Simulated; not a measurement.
**TlBi2: convergence with k mesh**

Input of the first run (k mesh 2 × 2 × 3); the others differ in this setting and in those tied to it:

The input input.yaml:

```yaml
crystal:
  lattice:
    - [5.7086645028, 0.0, 0.0]
    - [-2.8543322514, 4.9438484811, 0.0]
    - [0.0, 0.0, 3.39375558]
  atoms:
    - { symbol: Bi, position: [0.3333333333, 0.6666666667, 0.5] }
    - { symbol: Bi, position: [0.6666666667, 0.3333333333, 0.5] }
    - { symbol: Tl, position: [0.0, 0.0, 0.0] }
hamiltonian:
  xc: r2scan
  pseudopotentials: { kind: paw, source: jth }
kpoints:
  mp_grid: { grid: [2, 2, 3] }
scf:
  occupations: { method: cold, width: 0.1 }
output:
  forces: true
  stress: true
  eigenvalues: true
```

Potentials or basis: JTH PAW.

Run with:

```console
$ dft run input.yaml --threads 2 --pin off --max-ram 5632MiB --backend cpu --events-out ev --progress --plain --runs-dir out
```

The cell is a database's computed one.

Hardware: 2 threads of Arm Neoverse V2 (shared host).

Task: The values tried are 2 × 2 × 3, 3 × 3 × 4, 3 × 3 × 5, 4 × 4 × 6, 5 × 5 × 7, 6 × 6 × 9, 8 × 8 × 11, 9 × 9 × 13, loosest first. From which on does the pressure stay within 0.1 GPa of the tightest run that finished?

Result: From 5 × 5 × 7 on.

| k mesh | energy less the tightest run, at zero smearing (meV/atom) | pressure (GPa) | SCF cycles | CPU time (s) | peak memory (GiB) |
| --- | --- | --- | --- | --- | --- |
| 2 × 2 × 3 | -24.03 | 1.62 | 8 | 15 | 1.8 |
| 3 × 3 × 4 | -8.32 | -0.04 | 8 | 24 | 1.9 |
| 3 × 3 × 5 | 26.40 | 0.86 | 8 | 23 | 1.9 |
| 4 × 4 × 6 | 68.84 | 0.55 | 8 | 36 | 2 |
| 5 × 5 × 7 | -7.31 | 0.15 | 8 | 41 | 2.1 |
| 6 × 6 × 9 | -2.57 | 0.13 | 9 | 69 | 2.2 |
| 8 × 8 × 11 | 14.69 | 0.13 | 9 | 110 | 2.4 |
| 9 × 9 × 13 | 0.00 | 0.21 | 9 | 150 | 2.6 |

Not settled before the last step: the energy (to 1 meV/atom). Meshes of other sizes hit other points, so gaps and Fermi surfaces needn't settle smoothly. The tightest run that finished is the yardstick and may itself not be fully converged.

Caveat, for the tightest run too: spin-orbit coupling is left out, which moves the levels of the heavy elements.
